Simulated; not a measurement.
MoSe₂: opening a crack plane

MoSe₂, P6_3/mmc, a = 3.276 Å, c = 12.732 Å. The program: PBE+D3(BJ), PAW, 420 eV, Γ-centred 9×9×2 mesh on 6 atoms, Gaussian smearing 0.05 eV; no spin polarisation. One cut on (001) per cell of 6 atoms is opened rigidly by x, between planes of Se and Se that stand 3.02 Å apart; y is the energy per area (9.295 Å², 1 eV/Å² = 16.02 J/m²).

```
x (Å) y (J/m²)
 0.00     0.000
 0.25         ?
 0.50     0.080
 0.75     0.143
 1.00     0.204
 1.50     0.308
 2.00     0.384
 3.00     0.475
 4.50     0.535
 6.00     0.559
```

Task: Fit the universal binding curve y = W[1 − (1 + x/l) e^(−x/l)] to the other rows, give the peak stress, and predict the missing value.

Result: Least squares gives W = 0.549 J/m² and l = 0.796 Å. The stress dy/dx peaks at x = l with W/(e l) = 2.5 GPa, for rigid faces. The last row already stands above W and still climbs, so W understates the work of separation. At x = 0.25: x/l = 0.314, y = 0.022 J/m². The run gave 0.025 J/m², so the fit is 0.003 J/m² too low, within the rms miss on the fitted rows (0.009 J/m²).

Cost: 12 runs of about 1.1 core-minutes in all, on Intel Xeon 6975P-C (Granite Rapids) (shared hosts).